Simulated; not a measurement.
Relaxing ZrRe2

Method: DFT PBE, scalar-relativistic, plane waves, PAW.

The start is a database structure of ZrRe2, space group P6_3/mmc (No. 194).

The final relaxation ran on this input, with the default PAW datasets:

```yaml
crystal:
  lattice:
    - [5.2846419055, 0.0, 0.0]
    - [-2.6423209528, 4.5766341401, 0.0]
    - [0.0, 0.0, 8.65682963]
  atoms:
    - { symbol: Zr, position: [0.33333333, 0.66666667, 0.43864658] }
    - { symbol: Zr, position: [0.66666667, 0.33333333, 0.93864658] }
    - { symbol: Zr, position: [0.66666667, 0.33333333, 0.56135342] }
    - { symbol: Zr, position: [0.33333333, 0.66666667, 0.06135342] }
    - { symbol: Re, position: [0.65712579, 0.82856289, 0.75] }
    - { symbol: Re, position: [0.34287421, 0.17143711, 0.25] }
    - { symbol: Re, position: [0.82856289, 0.17143711, 0.25] }
    - { symbol: Re, position: [0.17143711, 0.34287421, 0.75] }
    - { symbol: Re, position: [0.17143711, 0.82856289, 0.75] }
    - { symbol: Re, position: [0.82856289, 0.65712579, 0.25] }
    - { symbol: Re, position: [0.0, 0.0, 0.5] }
    - { symbol: Re, position: [0.0, 0.0, 0.0] }
basis:
  ecutwfc: 420
kpoints:
  mp_grid: { grid: [12, 12, 6] }
hamiltonian:
  xc: pbe
scf:
  occupations: { method: gaussian, width: 0.1 }
output:
  forces: true
  stress: true
  eigenvalues: true
relax:
  adjacent_minimum: "off"
  f_tol: 0.01
  max_steps: 80
  cell: { stress_tol: 0.05 }
```

Launched as:

```bash
dft run input.yaml --threads 1 --pin off --max-ram 2560MiB --backend cpu --events-out ev --progress --plain --runs-dir out
```

Time: 7.3 min on 1 thread of Arm Neoverse V2, on a shared host, peak memory 1.2 GiB.

End of the output:

```
SCF converged after 8 iterations
Free energy (F): -103684.362339 eV
Harris-Foulkes:  -103684.362339 eV  (|F-HF|=0.00e0)
Internal energy: -103684.308486 eV  (E = F + TS)
E sigma→0 (E₀):  -103684.335413 eV
Entropy (-TS):   -0.053853 eV (-4.488 meV/atom)
Fermi energy:    19.679066 eV
--- Per-component energies (eV) ---
  E_band       = -1237.148391
  E_kinetic    = 5649.580246
  E_local      = -10092.630857  (includes V_loc(G=0)·N_el)
  E_nonlocal   = 704.013090
  E_hartree    = 3582.562417
  E_xc         = -3877.363743
  E_vxc        = -3194.540540  (∫ρ·V_xc dr)
  E_paw        = -81086.762426  (= ΣΔE_a)
  E_vpaw       = -1468.694668  (= ΣTr[D̂ρ^β])
  E_aug_tail   = -0.000496  (compensation charges beyond the density's cutoff)
  E_ewald      = -18563.706716
  E_smearing   = -0.053853  (= −TS)
  E_closure    = 0.000000  (closes the sum)
  Σ components = -103684.362339   (vs F -103684.362339, Δ=0.00e0)
--- Forces (eV/Å), atoms counted from 1 ---
  atom   1  Zr     0.00000000     0.00000000    -0.00116890
  atom   2  Zr     0.00000000     0.00000000    -0.00116890
  atom   3  Zr     0.00000000     0.00000000     0.00116890
  atom   4  Zr     0.00000000     0.00000000     0.00116890
  atom   5  Re     0.00414778     0.00239472     0.00000000
  atom   6  Re    -0.00414778    -0.00239472     0.00000000
  atom   7  Re     0.00414778    -0.00239472     0.00000000
  atom   8  Re     0.00000000    -0.00478944     0.00000000
  atom   9  Re    -0.00414778     0.00239472     0.00000000
  atom  10  Re     0.00000000     0.00478944     0.00000000
  atom  11  Re     0.00000000     0.00000000     0.00000000
  atom  12  Re     0.00000000     0.00000000     0.00000000
  max |Σ_I F_I| component: 9.54e-18 eV/Å
--- Stress (GPa, compression-positive) ---
       -0.009057       0.000000       0.000000
        0.000000      -0.009057       0.000000
        0.000000       0.000000       0.002765
  P = ⅓ Tr σ = -0.0051 GPa (-0.051 kbar)
--- Relaxed structure (4 steps of the walk, 3 accepted, 1 SCFs on fresh bases) ---
  F+E_penalty+E_count = -103684.36233911 eV   max|allowed force component| = 4.789e-3 eV/Å   (the final SCF, on the basis selected at the relaxed cell)
  cell:  # Å, volume = 210.7025 Å³
    - [5.293864, 0.000000, 0.0]
    - [-2.646932, 4.584621, 0.0]
    - [0.0, 0.0, 8.681472]
  atoms:
    - { symbol: Zr, position: [0.333333, 0.666667, 0.438200] }
    - { symbol: Zr, position: [0.666667, 0.333333, 0.938200] }
    - { symbol: Zr, position: [0.666667, 0.333333, 0.561800] }
    - { symbol: Zr, position: [0.333333, 0.666667, 0.061800] }
    - { symbol: Re, position: [0.657210, 0.828605, 0.750000] }
    - { symbol: Re, position: [0.342790, 0.171395, 0.25] }
    - { symbol: Re, position: [0.828605, 0.171395, 0.25] }
    - { symbol: Re, position: [0.171395, 0.342790, 0.750000] }
    - { symbol: Re, position: [0.171395, 0.828605, 0.750000] }
    - { symbol: Re, position: [0.828605, 0.657210, 0.25] }
    - { symbol: Re, position: [0.000000, 0.000000, 0.5] }
    - { symbol: Re, position: [0.000000, 0.000000, 0.000000] }
```

Absolute energies hang on the potentials; compare differences alone.

The result has space group P6_3/mmc (No. 194). Zr is coordinated by 12 Re at 3.09–3.11 Å and 4 Zr at 3.24–3.27 Å; around Re on Wyckoff site h (6 atoms of the primitive cell) lie 6 Re at 2.57–2.72 Å and 6 Zr at 3.09–3.11 Å; around Re on Wyckoff site a (2 atoms of the primitive cell) lie 6 Re at 2.68 Å and 6 Zr at 3.10 Å.

Against the elements it lies at -0.37 eV/atom. Energies over the elements count from the elements' standard structures at the same level, with no empirical corrections.

The k mesh leaves about 4 meV/atom of noise in metals. Spin–orbit coupling is left out.

A structure relaxed within its symmetry needn't be a true minimum.